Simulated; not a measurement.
Input and command of a calculation (plane waves; scalar-relativistic PAW potentials unless the input names others):

```yaml
crystal:
  lattice:
    - [3.2710939499, 0.0, 0.0]
    - [-1.6355469749, 2.8328504588, 0.0]
    - [0.0, 0.0, 5.5046452284]
  atoms:
    - { symbol: Al, position: [0.0, 0.0, 0.99926377] }
    - { symbol: Ga, position: [0.6666666667, 0.3333333333, 0.49717421] }
    - { symbol: "N", position: [0.6666666667, 0.3333333333, 0.11180364] }
    - { symbol: "N", position: [0.0, 0.0, 0.62815839] }
basis:
  ecutwfc: 420
kpoints:
  mp_grid: { grid: [9, 9, 6], shift: [0.5, 0.5, 0.5] }
hamiltonian:
  xc: pbesol
  pseudopotentials: { kind: paw_fr }
scf:
  occupations: { method: gaussian, width: 0.05 }
output:
  forces: true
  eigenvalues: true
  stress: true
magnetization:
  noncollinear: true
  spin_orbit: true
```

```bash
dft run input.yaml --threads 1 --pin off --max-ram 1228MiB --backend cpu --events-out ev --progress --plain --runs-dir out
```

Abridged log:
```
Warning: crystal.symmetry: narrowed to the stabiliser of the k-point mesh — unitary ops 6 → 2, anti-unitary 6 → 2; excluded 8 operations that carry a point of the 9×9×6 mesh (shift [0.5, 0.5, 0.5]) off the mesh (the run samples exactly the mesh kpoints.mp_grid names, as under crystal.symmetry.detect: false, and its converged state has the mesh's symmetry, not the crystal's; ε∞, the Born charges and the force constants of a linear response (`dielectric:` by the response, `phonons.method: dfpt`) are averaged over those of the crystal's operations that the state keeps within a tolerance, where `m ...
Basis set: ecut = 420 eV, 1003 PW (Γ), exchange–correlation on 48×48×80 points (8 copies of the dense FFT grid, shifted against one another)
Bands: 34, of which v1, the nominal top of the filled ones, is band 26 counted from 1 (25 counted from 0)
Symmetry: 2 space group operations + 2 with time reversal
k-points: 135 of 486 (time reversal used)
SCF iter   1: F=—  HF=-5029.622621 eV  |F-HF|=—  |Δ(HF+E_count)|=         —  Δρ=9.31e-2  dr2=4.70e0  dr2_m=0.00e0 (ungated) ethr=3.10e-3  |M|=0.00e0 ∫|m|=0.00e0 μB  |m|>n=0.0e0 m-floor=0.0e0 τ_xc=0.0e0  β_m=0.30  ⟨swp⟩=6.1  Hψ=22102  notcnv=0  defer=10
SCF iter   2: F=—  HF=-5028.409954 eV  |F-HF|=—  |Δ(HF+E_count)|=    1.21e0  Δρ=4.45e-2  dr2=5.54e-1  dr2_m=0.00e0 (ungated) ethr=3.10e-3  |M|=0.00e0 ∫|m|=0.00e0 μB  |m|>n=0.0e0 m-floor=0.0e0 τ_xc=0.0e0  β_m=0.35  ⟨swp⟩=2.9  Hψ=9155  notcnv=0  defer=426
SCF iter   3: F=—  HF=-5028.286552 eV  |F-HF|=—  |Δ(HF+E_count)|=   1.23e-1  Δρ=2.32e-2  dr2=1.37e-1  dr2_m=0.00e0 (ungated) ethr=2.13e-3  |M|=0.00e0 ∫|m|=0.00e0 μB  |m|>n=0.0e0 m-floor=0.0e0 τ_xc=0.0e0  β_m=0.51  ⟨swp⟩=2.0  Hψ=4854  notcnv=0  defer=426
SCF iter   4: F=—  HF=-5028.254916 eV  |F-HF|=—  |Δ(HF+E_count)|=   3.16e-2  Δρ=4.49e-3  dr2=1.01e-2  dr2_m=0.00e0 (ungated) ethr=5.29e-4  |M|=0.00e0 ∫|m|=0.00e0 μB  |m|>n=0.0e0 m-floor=0.0e0 τ_xc=0.0e0  β_m=0.45  ⟨swp⟩=3.0  Hψ=8312  notcnv=0  defer=426
SCF iter   5: F=—  HF=-5028.251990 eV  |F-HF|=—  |Δ(HF+E_count)|=   2.93e-3  Δρ=1.07e-3  dr2=4.32e-4  dr2_m=0.00e0 (ungated) ethr=3.88e-5  |M|=0.00e0 ∫|m|=0.00e0 μB  |m|>n=0.0e0 m-floor=0.0e0 τ_xc=0.0e0  β_m=0.53  ⟨swp⟩=2.0  Hψ=8226  notcnv=0  defer=426
SCF iter   6: F=—  HF=-5028.252110 eV  |F-HF|=—  |Δ(HF+E_count)|=   1.20e-4  Δρ=8.37e-4  dr2=3.80e-4  dr2_m=0.00e0 (ungated) ethr=1.66e-6  |M|=0.00e0 ∫|m|=0.00e0 μB  |m|>n=0.0e0 m-floor=0.0e0 τ_xc=0.0e0  β_m=0.48  ⟨swp⟩=2.7  Hψ=7967  notcnv=0  defer=426
SCF iter   7: F=—  HF=-5028.252058 eV  |F-HF|=—  |Δ(HF+E_count)|=   5.25e-5  Δρ=2.06e-4  dr2=2.32e-5  dr2_m=0.00e0 (ungated) ethr=1.46e-6  |M|=0.00e0 ∫|m|=0.00e0 μB  |m|>n=0.0e0 m-floor=0.0e0 τ_xc=0.0e0  β_m=0.47  ⟨swp⟩=2.1  Hψ=5924  notcnv=0  defer=426
SCF iter   8: F=—  HF=-5028.252056 eV  |F-HF|=—  |Δ(HF+E_count)|=   2.17e-6  Δρ=4.72e-5  dr2=6.29e-7  dr2_m=0.00e0 (ungated) ethr=8.93e-8  |M|=0.00e0 ∫|m|=0.00e0 μB  |m|>n=0.0e0 m-floor=0.0e0 τ_xc=0.0e0  β_m=0.52  ⟨swp⟩=2.0  Hψ=5768  notcnv=0  defer=426
SCF iter   9: F=-5028.252056 eV  HF=-5028.252056 eV  |F-HF|=2.56e-9  |Δ(HF+E_count)|=   6.74e-8  Δρ=8.21e-6  dr2=2.37e-8  dr2_m=0.00e0 (ungated) ethr=3.85e-10  |M|=0.00e0 ∫|m|=0.00e0 μB  |m|>n=0.0e0 m-floor=0.0e0 τ_xc=0.0e0  ⟨swp⟩=10.8  Hψ=21182  notcnv=0
SCF 1 converged in 9 iterations: F = -5028.252056 eV  dr2 = 2.37e-8
SCF converged after 9 iterations
Magnetization: |M| = 0.0000 μB, M = (+0.0000, +0.0000, +0.0000) μB
Absolute magnetization: 0.0000 μB (∫|m|)
  site 0: m = (+0.0000, +0.0000, +0.0000) μB, |m| = 0.0000 μB  (R = 0.82 Å)
  site 1: m = (+0.0000, +0.0000, +0.0000) μB, |m| = 0.0000 μB  (R = 0.83 Å)
  site 2: m = (+0.0000, +0.0000, +0.0000) μB, |m| = 0.0000 μB  (R = 0.82 Å)
  site 3: m = (+0.0000, +0.0000, +0.0000) μB, |m| = 0.0000 μB  (R = 0.83 Å)
Free energy (F): -5028.252056 eV
Harris-Foulkes:  -5028.252056 eV  (|F-HF|=2.56e-9)
Internal energy: -5028.252056 eV  (E = F + TS)
E sigma→0 (E₀):  -5028.252056 eV
Fermi energy:    7.585736 eV
--- Forces (eV/Å), atoms counted from 1 ---
  atom   1  Al     0.00007981    -0.00004608    -0.12269352
  atom   2  Ga    -0.00017455     0.00010078     0.04764260
  atom   3  N     -0.00009596     0.00005541     0.09285759
  atom   4  N      0.00019089    -0.00011021    -0.01781101
--- Stress (GPa, compression-positive) ---
      -18.786624       0.001285       0.000483
        0.001285     -18.785140      -0.000279
        0.000502      -0.000290     -26.958459
  P = ⅓ Tr σ = -21.5101 GPa (-215.101 kbar)
```

Apart from outputs and empty bands, the input differs from a reference run on usual settings in hamiltonian.pseudopotentials: not typed → {"kind": "paw_fr"}; magnetization: not typed → {"noncollinear": true, "spin_orbit": true}; kpoints.mp_grid.shift: not typed → [0.5, 0.5, 0.5]. The reference, at the same geometry (not necessarily relaxed), gave pressure -21.51 GPa, largest force 0.123 eV/Å, gap on the mesh 1.62 eV. This run converged in 9 SCF iterations (reference: 6) with a total energy on another zero (with these potentials totals step by a constant when spin–orbit coupling is switched, so their difference is no spin–orbit energy), pressure -21.51 GPa, largest force 0.123 eV/Å, gap on the mesh 2.12 eV.

Timing: 3 timed runs behind this (inputs of 4 atoms) took 1.9 to 21 s of wall time each, on one thread (processor not recorded). The program was a development build.
